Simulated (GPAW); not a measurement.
The system is ZnCdTe.

```xyz
6
Lattice="3.6104 -3.6571 0.0000 3.6104 3.6571 0.0000 -3.1147 0.0000 6.1157" Properties=species:S:1:pos:R:3 pbc="T T T"
Te    3.6108   -0.8847    4.7604
Te    5.1682    0.8847    1.7026
Cd    0.7985   -0.5709    3.5427
Cd    2.3559    0.5709    0.4848
Zn    1.0556    1.9558    2.3994
Zn   -0.5018   -1.9558    5.4573
```

The cell comes from a database or a generator and needn't be the stable form of this composition.

Base run:

```yaml
Program: GPAW 26.7.0
Functional: PBEsol
Potentials_or_basis: PAW data sets generated in the run's folder for this functional
Cutoff: 600 eV
Basis: pw
k_mesh: 4 × 4 × 3
Occupations: fermi-dirac, width 0.05 eV
Spin: no spin polarisation
```

Its results: pressure -3.4 GPa; largest force 0.120 eV/Å.

Task: The run is repeated on the same cell with these changes: functional from PBEsol to LDA; potentials or basis from PAW data sets generated in the run's folder for this functional to the program's PAW data sets (release 1.2.1) made for this functional. What comes out?

Result: Pressure -5.1 GPa; largest force 0.162 eV/Å.

Not every run made on this cell is shown here.

Wall times with 6 atoms in the input: LDA band structure, 9.8 min; PBEsol band structure, 9.8 min. They ran on one thread of Arm Neoverse V2. The times give a sense of scale, and aren't a controlled comparison. The hosts were shared with other jobs, which can slow a run.
